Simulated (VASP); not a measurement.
# GeSe (I4/mmm) in VASP: notebook, part 2 of 2

VASP 6.6.1. Earlier steps stand in the parts before.

**4. Single point, PBEsol (strain +0.0200 x Voigt [0, 0, 1, 0, 0, 0], atoms carried along)**

The input, INCAR:

```
SYSTEM = GeSe
  ALGO = Fast
  EDIFF = 1E-6
  ENCUT = 520
  GGA = PS
  ISIF = 2
  ISMEAR = 0
  LASPH = .TRUE.
  LCHARG = .FALSE.
  LREAL = .FALSE.
  LWAVE = .FALSE.
  NBANDS = 17
  NELM = 100
  PREC = Accurate
  SIGMA = 0.03
```

The input, KPOINTS:

```
k-points
0
G
  10 10 10
  0 0 0
```

The input, POSCAR:

```
GeSe
1.0
    0.0000000000      2.8084536552      2.8646227283
    2.8084536552      0.0000000000      2.8646227283
    2.8084536552      2.8084536552      0.0000000000
Ge Se
1 1
Direct
    0.0000000000      0.0000000000      0.0000000000
    0.5000000000      0.5000000000      0.5000000000
```

The run is started by

```
cat potpaw_PBE.64/Ge_d/POTCAR potpaw_PBE.64/Se/POTCAR > POTCAR
mpirun -np 1 vasp_std > vasp.out
```

Run time: 48 s. Hardware: 1 thread of Intel Xeon Platinum 8488C (Sapphire Rapids), shared host; peak memory 0.22 GiB.

Results (log left out):

```
Free energy            : -9.2414 eV
Pressure               : -3.0 GPa
Band gap on the k mesh : 0.16 eV, direct
```

Stress tensor (GPa, compression positive):
```
-2.12  0.00  0.00
 0.00 -2.12  0.00
 0.00  0.00 -4.88
```

Levels at points of the mesh, in eV from the valence-band top:
```csv
k point,band 8,band 9,band 10,band 11,band 12,band 13
"(0.00, 0.00, 0.00)",-2.29,-2.29,-2.05,3.70,4.23,4.23
"(0.50, 0.00, 0.00)",-2.00,-1.94,0.00,0.16,0.65,0.73
"(0.50, 0.50, 0.00)",-6.20,-4.00,-4.00,2.87,5.63,5.63
"(0.50, 0.00, 0.50)",-6.25,-4.19,-3.93,2.81,5.25,5.80
```

Caveat: the PAW data sets were made with another functional, which shifts forces and pressure a little. A k mesh can miss the band edges.

**5. Single point, PBEsol (strain +0.0150 x Voigt [0, 0, 1, 0, 0, 0], atoms carried along)**

The input, INCAR:

```
ALGO     = Normal         # electronic algorithm
EDIFF    = 1E-6           # SCF threshold, eV
ENCUT    = 520            # plane-wave cutoff, eV
GGA      = PS             # functional
ISIF     = 2              # what is computed and relaxed
ISMEAR   = 0              # smearing method
LASPH    = T              # aspherical terms in the spheres
LCHARG   = T              # write CHGCAR
LELF     = T              # ELF
LREAL    = F              # projectors in reciprocal space
LVHAR    = T            
LWAVE    = F              # write WAVECAR
NBANDS   = 17             # bands
NELM     = 100            # most SCF steps
PREC     = Accurate       # precision mode
SIGMA    = 0.03           # smearing width, eV
```

The input, KPOINTS:

```
k-points
0
Gamma
  10 10 10
```

The input, POSCAR:

```
GeSe
1.0
    0.0000000000      2.8084536552      2.8505804600
    2.8084536552      0.0000000000      2.8505804600
    2.8084536552      2.8084536552      0.0000000000
Ge Se
1 1
Direct
    0.0000000000      0.0000000000      0.0000000000
    0.5000000000      0.5000000000      0.5000000000
```

Potentials or basis: VASP PAW PBE potentials, release 64 (Ge_d, Se).

The run is started by

```
cat potpaw_PBE.64/Ge_d/POTCAR potpaw_PBE.64/Se/POTCAR > POTCAR
mpirun -np 1 vasp_std > vasp.out
```

OUTCAR:

```text
EDIFF = 1E-6
   ENCUT = 520
   GGA = PS
   ISIF = 2
   ISMEAR = 0
   LASPH = T
   LREAL = F
   NELM = 100
   PREC = Accurate

 ion  position               nearest neighbor table
   1  0.000  0.000  0.000-   2 2.81   2 2.81   2 2.81   2 2.81   2 2.85   2 2.85
   2  0.500  0.500  0.500-   1 2.81   1 2.81   1 2.81   1 2.81   1 2.85   1 2.85

  LATTYP: Found a body centered tetragonal cell.
 ALAT       =     3.9717532485
 C/A-ratio  =     1.4354267658

  Lattice vectors:

 A1 = (  -2.8084536552,   0.0000000000,   2.8505804600)
 A2 = (   2.8084536552,   0.0000000000,   2.8505804600)
 A3 = (   0.0000000000,   2.8084536552,  -2.8505804600)

Analysis of symmetry for initial positions (statically):
=====================================================================
 Subroutine PRICEL returns:
 Original cell was already a primitive cell.

 Routine SETGRP: Setting up the symmetry group for a
 body centered tetragonal supercell.

 Subroutine GETGRP returns: Found 16 space group operations
 (whereof 16 operations were pure point group operations)
 out of a pool of 16 trial point group operations.

The static configuration has the point symmetry D_4h.

Analysis of symmetry for dynamics (positions and initial velocities):
=====================================================================
 Subroutine PRICEL returns:
 Original cell was already a primitive cell.

 Routine SETGRP: Setting up the symmetry group for a
 body centered tetragonal supercell.

 Subroutine GETGRP returns: Found 16 space group operations
 (whereof 16 operations were pure point group operations)
 out of a pool of 16 trial point group operations.

The dynamic configuration has the point symmetry D_4h.

 Subroutine INISYM returns: Found 16 space group operations
 (whereof 16 operations are pure point group operations),
 and found     1 'primitive' translations

----------------------------------------------------------------------------------------

                                     Primitive cell

  volume of cell :      44.9674

  direct lattice vectors                    reciprocal lattice vectors
     0.000000000  2.808453655  2.850580460    -0.178033915  0.178033915  0.175402872
     2.808453655  0.000000000  2.850580460     0.178033915 -0.178033915  0.175402872
     2.808453655  2.808453655  0.000000000     0.178033915  0.178033915 -0.175402872

  length of vectors
     4.001652270  4.001652270  3.971753248     0.306852273  0.306852273  0.306852273

  position of ions in fractional coordinates (direct lattice)
     0.000000000  0.000000000  0.000000000
     0.500000000  0.500000000  0.500000000

  ion indices of the primitive-cell ions
   primitive index   ion index
                 1           1
                 2           2

----------------------------------------------------------------------------------------

 KPOINTS: k-points

Automatic generation of k-mesh.
 Grid dimensions read from file:
 generate k-points for:   10   10   10

 Generating k-lattice:

  Cartesian coordinates                     Fractional coordinates (reciprocal lattice)
    -0.017803392  0.017803392  0.017540287     0.100000000 -0.000000000  0.000000000
     0.017803392 -0.017803392  0.017540287    -0.000000000  0.100000000  0.000000000
     0.017803392  0.017803392 -0.017540287     0.000000000  0.000000000  0.100000000

  Length of vectors
     0.030685227  0.030685227  0.030685227

  Shift w.r.t. Gamma in fractional coordinates (k-lattice)
     0.000000000  0.000000000  0.000000000

 Subroutine IBZKPT returns following result:
 ===========================================

 Found    102 irreducible k-points:

 Following reciprocal coordinates:
            Coordinates               Weight
  0.000000  0.000000  0.000000      1.000000
  0.100000 -0.000000  0.000000      8.000000
  0.200000 -0.000000  0.000000      8.000000
  0.300000  0.000000  0.000000      8.000000
  0.400000  0.000000  0.000000      8.000000
  0.500000 -0.000000  0.000000      4.000000
[... 16 lines left out ...]
  0.300000  0.300000  0.000000      2.000000
  0.400000  0.300000  0.000000      8.000000
 [... further k-points ...]
   k-points           NKPTS =    102   k-points in BZ     NKDIM =    102   number of bands    NBANDS=     17
   number of dos      NEDOS =    301   number of ions     NIONS =      2
   total plane-waves  NPLWV =  27000
   dimension x,y,z NGX =    30 NGY =   30 NGZ =   30
   dimension x,y,z NGXF=    60 NGYF=   60 NGZF=   60
   ions per type =               1   1
   NGX,Y,Z   is equivalent  to a cutoff of  12.46, 12.46, 12.56 a.u.
   NGXF,Y,Z  is equivalent  to a cutoff of  24.93, 24.93, 25.11 a.u.
 SYSTEM =  unknown system
   PREC   = accura    normal or accurate (medium, high low for compatibility)
   ISTART =      0    job   : 0-new  1-cont  2-samecut
   ICHARG =      2    charge: 1-file 2-atom 10-const
   ISPIN  =      1    spin polarized calculation?
   LNONCOLLINEAR =      F non collinear calculations
   LSORBIT =      F    spin-orbit coupling
   LASPH  =      T    aspherical Exc in radial PAW
   ENCUT  =  520.0 eV  38.22 Ry    6.18 a.u.   7.44  7.44  7.38*2*pi/ulx,y,z
   NELM   =    100;   NELMIN=  2; NELMDL= -5     # of ELM steps
   EDIFF  = 0.1E-05   stopping-criterion for ELM
   LREAL  =      F    real-space projection
   EDIFFG = 0.1E-04   stopping-criterion for IOM
   NSW    =      0    number of steps for IOM
   IBRION =     -1    ionic relax: 0-MD 1-quasi-New 2-CG
   NFREE  =      0    steps in history (QN), initial steepest desc. (CG)
   ISIF   =      2    stress and relaxation
   ISYM   =      2    0-nonsym 1-usesym 2-fastsym
   POTIM  = 0.5000    time-step for ionic-motion
   TEBEG  =    0.0;   TEEND  =   0.0 temperature during run
   PSTRESS=    0.0 pullay stress
   NELECT =      20.0000    total number of electrons
   NUPDOWN=      -1.0000    fix difference up-down
   EMIN   =  10.00;   EMAX   =-10.00  energy-range for DOS
   EFERMI =   0.00;   METHOD = LEGACY
   ISMEAR =     0;   SIGMA  =   0.03  broadening in eV -4-tet -1-fermi 0-gaus
   EFERMI_NEDOS =   21; number of points for ismear=-14 and -15
   IALGO  =     38    algorithm
   IMIX   =      4    mixing-type and parameters
     AMIX     =   0.40;   BMIX     =  1.00
     AMIX_MAG =   1.60;   BMIX_MAG =  1.00
  volume/ion in A,a.u.               =      22.48       151.73
  Fermi-wavevector in a.u.,A,eV,Ry     =   1.249642  2.361481 21.246922  1.561605
  Thomas-Fermi vector in A             =   2.383673
   LORBIT       =      0    0 simple, 1 ext, 2 COOP (PROOUT), +10 PAW based schemes
   GGA     = PS    functional components
   LHFCALC =     F    Hartree Fock is set to
   AEXX    =    0.0000 exact exchange contribution
   IVDW    =     0    specifies the selected vdW correction
   LEPSILON=     F    determine dielectric tensor
   LRPA    =     F    only Hartree local field effects (RPA)
 non-spin polarized calculation
 Gauss-broadening in eV      SIGMA  =   0.03
  energy-cutoff  :      520.00
  volume of cell :       44.97
 maximum number of plane-waves:      1243
 NGX is ok and might be reduce to    30
   NGX = 15   NGY = 15   NGZ = 15

 number of electron      20.0000014 magnetization

 Free energy of the ion-electron system (eV)
  ---------------------------------------------------
  ext. energy  EPLUGINS =         0.00000000
  ---------------------------------------------------
  free energy    TOTEN  =        -9.24745349 eV

  energy without entropy =       -9.24745341  energy(sigma->0) =       -9.24745345

 E-fermi :   4.9903     XC(G=0): -10.2467

 val. band max:        4.9083997411   @ k =   0.5000  -0.0000   0.0000
 cond. band min:       5.0721240343   @ k =   0.5000  -0.0000   0.0000
 fundamental gap:      0.1637242932
 Fermi energy:         4.9902620385

 k-point     1 :       0.0000    0.0000    0.0000
  band No.  band energies     occupation
      1     -20.1096      2.00000
      2     -20.1053      2.00000
      3     -20.1053      2.00000
      4     -20.1040      2.00000
      5     -20.1011      2.00000
      6      -9.8570      2.00000
[... 9 lines left out ...]
     16      10.9499      0.00000
     17      13.1480      0.00000
[... 441 lines left out ...]
 k-point    24 :       0.4000    0.3000    0.0000
  band No.  band energies     occupation
      1     -20.1162      2.00000
      2     -20.1026      2.00000
      3     -20.1024      2.00000
      4     -20.1004      2.00000
      5     -20.1000      2.00000
      6      -8.5649      2.00000
[... 9 lines left out ...]
     16      16.4229      0.00000
     17      17.0611      0.00000

 [... further k-points ...]

------------------------ aborting loop because EDIFF is reached ----------------------------------------

  FORCE on cell =-STRESS in cart. coord.  units (eV):
  Direction    XX          YY          ZZ          XY          YZ          ZX
  --------------------------------------------------------------------------------------
  -------------------------------------------------------------------------------------
  Total       -0.5114989     -0.5114989     -1.1120644      0.0000000     -0.0000000      0.0000000
  in kB      -18.2245778    -18.2245778    -39.6225745      0.0000000     -0.0000000      0.0000000
  external PRESSURE =     -25.3572434 kB  Pullay stress =       0.0000000 kB

 VOLUME and BASIS-vectors are now :
 -----------------------------------------------------------------------------
  energy-cutoff  :      520.00
  volume of cell :       44.97
      direct lattice vectors                 reciprocal lattice vectors
     0.000000000  2.808453655  2.850580460    -0.178033915  0.178033915  0.175402872
     2.808453655  0.000000000  2.850580460     0.178033915 -0.178033915  0.175402872
     2.808453655  2.808453655  0.000000000     0.178033915  0.178033915 -0.175402872

 POSITION                                       TOTAL-FORCE (eV/Angst)
 -----------------------------------------------------------------------------------
      0.00000      0.00000      0.00000        -0.000000      0.000000     -0.000000
      2.80845      2.80845      2.85058         0.000000     -0.000000      0.000000
 -----------------------------------------------------------------------------------
    total drift:                               -0.000000      0.000000      0.000000

  FREE ENERGIE OF THE ION-ELECTRON SYSTEM (eV)
  ---------------------------------------------------
  free  energy   TOTEN  =        -9.2474534923 eV

  energy  without entropy=       -9.2474534133  energy(sigma->0) =       -9.24745345
```

Wall time 41 s (1 thread of Intel Xeon Platinum 8488C (Sapphire Rapids), shared host); peak memory 0.22 GiB.

What came out:

- Free energy: -9.2475 eV
- Pressure: -2.5 GPa
- Band gap on the k mesh: 0.16 eV, direct

Stress tensor (GPa, compression positive):
```
-1.82  0.00  0.00
 0.00 -1.82  0.00
 0.00  0.00 -3.96
```

Levels at points of the mesh, in eV from the valence-band top:
```
           k point  band 7  band 8  band 9  band 10  band 11  band 12  band 13  band 14
(0.00, 0.00, 0.00)   -5.52   -2.29   -2.29    -2.11     3.80     4.20     4.20     5.91
(0.50, 0.00, 0.00)   -9.41   -2.01   -1.97     0.00     0.16     0.65     0.71     9.27
(0.50, 0.50, 0.00)   -7.22   -6.25   -4.04    -4.04     2.84     5.63     5.63     6.68
(0.50, 0.00, 0.50)   -7.32   -6.28   -4.18    -3.98     2.79     5.35     5.76     6.94
```

Caveat: the PAW data sets were made with another functional, which shifts forces and pressure a little. A k mesh can miss the band edges.

**6. Summary**

```csv
cell,gap on the mesh (eV),pressure (GPa)
"strain -0.0100 x Voigt [0, 0, 1, 0, 0, 0], atoms carried along",0.24,-1.3
"strain -0.0050 x Voigt [0, 0, 1, 0, 0, 0], atoms carried along",0.22,-1.4
"strain +0.0200 x Voigt [0, 0, 1, 0, 0, 0], atoms carried along",0.16,-3.0
"strain +0.0150 x Voigt [0, 0, 1, 0, 0, 0], atoms carried along",0.16,-2.5
```

Alike in all rows: task single point; level PBEsol; potentials or basis VASP PAW PBE potentials, release 64 (Ge_d, Se); no spin polarisation; k mesh 10 × 10 × 10; cutoff (eV) 520; smearing gaussian 0.03 eV.

Caveats: the PAW data sets were made with another functional, which shifts forces and pressure a little.

Total energies depend on the potentials used, so only differences within one code and one set of settings carry meaning.
